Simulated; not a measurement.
Input and command of a plane-wave DFT calculation:

```yaml
crystal:
  lattice:
    - [3.7209296086, 2.1482797112, 5.4672845737]
    - [-3.7209296086, 2.1482797112, 5.4672845737]
    - [0.0, -4.2965594223, 5.4672845737]
  atoms:
    - { symbol: Na, position: [0.9662745009, 0.5337254991, 0.25] }
    - { symbol: Na, position: [0.25, 0.9662745009, 0.5337254991] }
    - { symbol: Na, position: [0.5337254991, 0.25, 0.9662745009] }
    - { symbol: Na, position: [0.0337254991, 0.4662745009, 0.75] }
    - { symbol: Na, position: [0.75, 0.0337254991, 0.4662745009] }
    - { symbol: Na, position: [0.4662745009, 0.75, 0.0337254991] }
    - { symbol: S, position: [0.1394495666, 0.1394495666, 0.1394495666] }
    - { symbol: S, position: [0.3605504334, 0.3605504334, 0.3605504334] }
    - { symbol: S, position: [0.8605504334, 0.8605504334, 0.8605504334] }
    - { symbol: S, position: [0.6394495666, 0.6394495666, 0.6394495666] }
    - { symbol: Au, position: [0.0, 0.0, 0.0] }
    - { symbol: Au, position: [0.5, 0.5, 0.5] }
basis:
  ecutwfc: 420
kpoints:
  mp_grid: { grid: [6, 6, 6] }
hamiltonian:
  xc: pbe
scf:
  occupations: { method: gaussian, width: 0.02 }
output:
  forces: true
  stress: true
  eigenvalues: true
relax:
  adjacent_minimum: "off"
  f_tol: 0.01
  max_steps: 30
  cell: { stress_tol: 0.1, fix: [volume] }
```

```bash
dft run input.yaml --threads 2 --pin off --max-ram 5120MiB --backend cpu --events-out ev --progress --plain --runs-dir out
```

Processor: Arm Neoverse V2, 2 threads, on a host shared with other jobs.

Estimate time, memory and problem size.

About 65 s on 2 threads of Arm Neoverse V2, on a shared host, peak memory 0.8 GiB. It solves 70 bands at 32 k points (the mesh reduced by the symmetry that the task leaves, which can be less than the crystal's) with about 5137 plane waves, in 20 SCF iterations over 4 ionic steps.
